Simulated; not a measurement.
**Cu: relaxation of cell and atoms with RPBE+D3(BJ)**

Crystal: Cu.

```
Cu
1.0
     0.00000    1.80750    1.80750
     1.80750    0.00000    1.80750
     1.80750    1.80750    0.00000
Cu
1
Direct
  0.00000 0.00000 0.00000
```

```json
{
 "Program": "unnamed code",
 "Task": "relaxation of cell and atoms",
 "Functional": "RPBE",
 "Dispersion": "D3(BJ)",
 "Potentials or basis": "all-electron LAPW, scalar-relativistic",
 "Basis error allowed": "0.001 eV/atom",
 "k mesh": "13 × 13 × 13",
 "Occupations": "fermi-dirac, width 0.05 eV",
 "Spin": "no spin polarisation"
}
```

```json
{
 "Relaxed volume": "9.74 Å³/atom",
 "Relaxed cell": "a = 2.397 Å, b = 2.397 Å, c = 2.397 Å, α = 60.00°, β = 60.00°, γ = 60.00°",
 "Space group after relaxing (to 0.05 Å)": "Fm-3m (No. 225)",
 "Energy gained by relaxing": "252.2 meV/atom",
 "Ionic steps": "6",
 "Pressure after relaxing": "0.0 GPa"
}
```

Step by step:
```csv
step,energy change (eV),largest force (eV/Å),volume (Å³)
1,0.0000,0.0000,11.81
2,-0.2060,0.0000,10.54
3,-0.2418,0.0000,9.40
4,-0.2522,0.0000,9.75
5,-0.2522,0.0000,9.74
6,-0.2522,0.0000,9.74
```

Final structure:
```
CELL_PARAMETERS angstrom
0.00000 1.69499 1.69499
1.69499 0.00000 1.69499
1.69499 1.69499 0.00000
ATOMIC_POSITIONS crystal
Cu 0.00000 0.00000 0.00000
```

It took 26 s on 1 thread of Arm Neoverse V1, on a shared host, peak memory 0.28 GiB.

Caveat: the volume moved by over 15 %; the volume moved by -18 % from the deposited cell, more than functionals usually miss.
